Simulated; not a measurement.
A plane-wave DFT run (scalar-relativistic PAW potentials unless the input names others): input and command.

```yaml
crystal:
  lattice:
    - [2.7401280861, 1.5820136882, 6.1959639455]
    - [-2.7401280861, 1.5820136882, 6.1959639455]
    - [0.0, -3.1640273762, 6.1959639456]
  atoms:
    - { symbol: K, position: [0.6391607523, 0.6391607523, 0.6391607523] }
    - { symbol: K, position: [0.3608392477, 0.3608392477, 0.3608392477] }
    - { symbol: Sb, position: [0.8359216201, 0.8359216201, 0.8359216201] }
    - { symbol: Sb, position: [0.1640783799, 0.1640783799, 0.1640783799] }
    - { symbol: O, position: [0.8347991567, 0.0354527935, 0.442455338] }
    - { symbol: O, position: [0.0354527935, 0.442455338, 0.8347991567] }
    - { symbol: O, position: [0.442455338, 0.8347991567, 0.0354527935] }
    - { symbol: O, position: [0.1652008433, 0.9645472065, 0.557544662] }
    - { symbol: O, position: [0.9645472065, 0.557544662, 0.1652008433] }
    - { symbol: O, position: [0.557544662, 0.1652008433, 0.9645472065] }
basis:
  ecutwfc: 420
kpoints:
  mp_grid: { grid: [6, 6, 6] }
hamiltonian:
  xc: pbe
scf:
  occupations: { method: gaussian, width: 0.05 }
  convergence: { dr2_threshold: 0.0001 }
output:
  forces: true
  eigenvalues: true
  stress: true
```

```bash
dft run input.yaml --threads 2 --pin off --max-ram 5120MiB --backend cpu --events-out ev --progress --plain --runs-dir out
```

Abridged log:
```
Warning: scf.convergence.dr2_threshold = 1e-4 eV is looser than this run's default, which is 1e-7 eV or tighter. The error in the forces grows as the threshold's square root, so leave the key out unless less accurate forces are enough
Warning: output.stress: scf.convergence.dr2_threshold = 1e-4 eV is looser than the 1e-9 eV advised for a printed stress (1e-10 eV for each atom of the cell: 10). ...
Basis set: ecut = 420 eV, 3153 PW (Γ), exchange–correlation on 96×96×96 points (8 copies of the dense FFT grid, shifted against one another)
Bands: 52, of which v1, the nominal top of the filled ones, is band 42 counted from 1 (41 counted from 0)
Symmetry: 6 space group operations
k-points: 40 of 216
SCF iter   1: F=—  HF=-19450.207879 eV  |F-HF|=—  |Δ(HF+E_count)|=         —  Δρ=1.48e-3  dr2=1.63e-3  ethr=1.77e-3  ⟨swp⟩=7.1  Hψ=9492  notcnv=0  defer=31
SCF iter   2: F=—  HF=-19450.208169 eV  |F-HF|=—  |Δ(HF+E_count)|=   2.90e-4  Δρ=7.04e-4  dr2=3.05e-4  ethr=1.94e-6  ⟨swp⟩=2.1  Hψ=3792  notcnv=0  defer=87
SCF iter   3: F=—  HF=-19450.208747 eV  |F-HF|=—  |Δ(HF+E_count)|=   5.79e-4  Δρ=2.68e-4  dr2=5.70e-5  ethr=3.63e-7  ⟨swp⟩=2.5  Hψ=3582  notcnv=0  defer=47
automatic band count: iteration 3 solves 51 bands in place of 52: the levels show a gap, and the empty bands left out lie too high to hold charge; the band table lists the bands solved (type scf.n_extra_bands for more)
SCF iter   4: F=—  HF=-19450.208851 eV  |F-HF|=—  |Δ(HF+E_count)|=   1.04e-4  Δρ=7.98e-5  dr2=6.55e-6  ethr=6.79e-8  ⟨swp⟩=9.2  Hψ=9404  notcnv=0
SCF iter   5: F=-19450.208851 eV  HF=-19450.208851 eV  |F-HF|=8.00e-9  |Δ(HF+E_count)|=   1.16e-7  Δρ=2.92e-5  dr2=1.11e-6  ethr=7.79e-9  ⟨swp⟩=2.0  Hψ=2804  notcnv=0
SCF iter   6: F=-19450.208851 eV  HF=-19450.208851 eV  |F-HF|=3.66e-9  |Δ(HF+E_count)|=   4.47e-7  Δρ=6.27e-6  dr2=5.90e-8  ethr=1.32e-9  ⟨swp⟩=3.2  Hψ=6603  notcnv=0
SCF 1 converged in 6 iterations: F = -19450.208851 eV  dr2 = 5.90e-8
SCF converged after 6 iterations
Free energy (F): -19450.208851 eV
Harris-Foulkes:  -19450.208851 eV  (|F-HF|=3.66e-9)
Internal energy: -19450.208851 eV  (E = F + TS)
E sigma→0 (E₀):  -19450.208851 eV
Fermi energy:    6.310785 eV
--- Forces (eV/Å), atoms counted from 1 ---
  atom   1  K      0.00000000     0.00000000    -0.00072716
  atom   2  K      0.00000000     0.00000000     0.00072716
  atom   3  Sb     0.00000000     0.00000000     0.00186183
  atom   4  Sb     0.00000000     0.00000000    -0.00186183
  atom   5  O     -0.00000729    -0.00154794    -0.00006369
  atom   6  O     -0.00133691     0.00078029    -0.00006369
  atom   7  O      0.00134420     0.00076766    -0.00006369
  atom   8  O      0.00000729     0.00154794     0.00006369
  atom   9  O      0.00133691    -0.00078029     0.00006369
  atom  10  O     -0.00134420    -0.00076766     0.00006369
--- Stress (GPa, compression-positive) ---
        0.001469       0.000001       0.000000
       -0.000001       0.001469       0.000000
        0.000000       0.000000       0.007491
  P = ⅓ Tr σ = 0.0035 GPa (0.035 kbar)
```

Apart from outputs and empty bands, the input differs from a reference run on usual settings in scf.convergence.dr2_threshold: not typed → 0.0001. The reference, at the same geometry, gave pressure 0.00 GPa, largest force 0.002 eV/Å, gap on the mesh 2.68 eV. This run converged in 6 SCF iterations (reference: 6) with an energy at zero smearing within 0.01 meV/atom of the reference's, pressure 0.00 GPa, largest force 0.002 eV/Å, gap on the mesh 2.68 eV.

The SCF went on to a residual of 5.9e-08 eV, far under the typed threshold, which therefore didn't bind.

Time: 12 s on 2 threads of Arm Neoverse V1 (shared host), peak memory 0.59 GiB.